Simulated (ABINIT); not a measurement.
Input of an ABINIT 10.8.3 (patched build) run:

Contents of run.abi:

```
# Datasets: ground state, then fixed potential
ndtset 2

# Pseudopotentials
pp_dirpath "./"
pseudos "As.upf, Al.upf"

# Structure
acell 3*1.0
rprim
     0.0000000000     5.3486808231     5.3486808231
     5.3486808231     0.0000000000     5.3486808231
     5.3486808231     5.3486808231     0.0000000000
ntypat 2
znucl 33 13
natom 2
typat 1 2
xred
     0.7500000000     0.7500000000     0.7500000000
     0.0000000000     0.0000000000     0.0000000000

# Plane-wave basis
ecut 1142.878222 eV

# Exchange and correlation
ixc -116133

# Bands and occupations
occopt 3
tsmear 0.05 eV

# SCF cycle
nstep 100

# Output
iomode 3
prtwf 0
prteig 0
prtebands 0
enunit 1
prtden1 1

# Dataset 1
kptopt1 1
ngkpt1 8 8 8
nshiftk1 1
shiftk1 0.0 0.0 0.0
nband1 13
tolvrs1 1.0e-10

# Dataset 2: bands along G-X-W-K-G-L-U-W-L-K
iscf2 -2
getden2 1
nband2 17
nbdbuf2 2
tolwfr2 1.0e-12
kptopt2 -9
ndivsm2 5
prteig2 1
prtvol2 -3
kptbounds2
     0.0000000000     0.0000000000     0.0000000000
     0.5000000000     0.0000000000     0.5000000000
     0.5000000000     0.2500000000     0.7500000000
     0.3750000000     0.3750000000     0.7500000000
     0.0000000000     0.0000000000     0.0000000000
     0.5000000000     0.5000000000     0.5000000000
     0.6250000000     0.2500000000     0.6250000000
     0.5000000000     0.2500000000     0.7500000000
     0.5000000000     0.5000000000     0.5000000000
     0.3750000000     0.3750000000     0.7500000000
```

Potentials or basis: PseudoDojo NC SR PBEsol v0.4.1 standard.

Command:

```sh
$ abinit run.abi > log 2>&1
```

**Question.** Predict the band gap along the path.

**Answer.** 1.33 eV, indirect (least direct gap 1.95 eV).

**Question.** What does it give for the band gap on the k mesh?

**Answer.** 1.33 eV, indirect (least direct gap 1.95 eV).

**Question.** Estimate the pressure.

**Answer.** 0.5 GPa.

Levels at the corners of the path, in eV from the valence-band top:
```csv
point,band 7,band 8,band 9,band 10,band 11,band 12
Γ,0.00,0.00,0.00,1.95,4.27,4.27
X,-5.44,-2.18,-2.18,1.33,2.23,10.26
W,-5.08,-3.21,-2.86,4.24,5.62,5.64
K,-5.18,-3.45,-1.81,2.15,4.91,8.13
Γ,0.00,0.00,0.00,1.95,4.27,4.27
L,-5.60,-0.83,-0.83,2.07,4.64,4.64
U,-5.18,-3.45,-1.81,2.15,4.91,8.13
W,-5.08,-3.21,-2.86,4.24,5.62,5.64
L,-5.60,-0.83,-0.83,2.07,4.64,4.64
K,-5.18,-3.45,-1.81,2.15,4.91,8.13
```

Cost: the PBEsol band structure behind this (2 atoms in its input) took 3.5 min on one thread of Arm Neoverse V1. The host was shared, so the time is rough.
